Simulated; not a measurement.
## How much do the gradients of InP3 depend on the method?

Cell: an entry of the Crystallography Open Database (COD), ions relaxed with PBE at fixed cell.

Space group R-3m:H (No. 166); a = 7.4490, c = 9.8850 Å, γ = 120.00°.

```
site  Wyckoff  site symmetry       x       y       z
  In       6c             3m  0.0000  0.0000  0.2741
   P      18h             .m  0.1845  0.8155  0.6108
```

One atom of each set is listed; the run and its k-mesh use a cell of 8 atoms with edges of 5.42, 5.42, 5.42 Å.

First run. The numbers come from a DFT calculation (PBE, plane waves and PAW, scalar-relativistic, 420 eV cutoff, Γ-centred 9×9×9 k-points, Fermi–Dirac smearing 0.05 eV).

| site | V_zz (10²¹ V/m²) | η |
| --- | --- | --- |
| In | 5.73 | 0.00 |
| P | -4.85 | 0.87 |

Second run. The same atoms and settings, except that the functional is r2SCAN and the cutoff is 500 eV.

(1) What does the second run give?

Answers

(1) 

| site | V_zz | η | change of V_zz |
| --- | --- | --- | --- |
| In | 6.09 | 0.00 | +0.36 |
| P | -5.54 | 0.81 | -0.69 |

The largest change of V_zz is on P, from -4.85 to -5.54. In per cent, |V_zz| changes by +6 on In, +14 on P (all sites that start above 2).

The run finds no gap above 0.1 eV (a metal, or nearly one), so the gradients can move by 10 % or more with the k-mesh. Without spin–orbit coupling (the program notes it for In) the gradients can shift by some per cent, and by up to a factor of two, as the program warns.

Of two timed runs behind this (inputs of 8 atoms), the shorter took 46 s of wall time and the longer 61 s, on one thread of Intel Xeon Platinum 8488C (Sapphire Rapids). Launch command: `dft run input.yaml --threads 1 --pin off --max-ram 3072MiB --backend cpu --events-out ev --progress --plain --runs-dir out`. The hosts were shared with other jobs. The program was a development build.
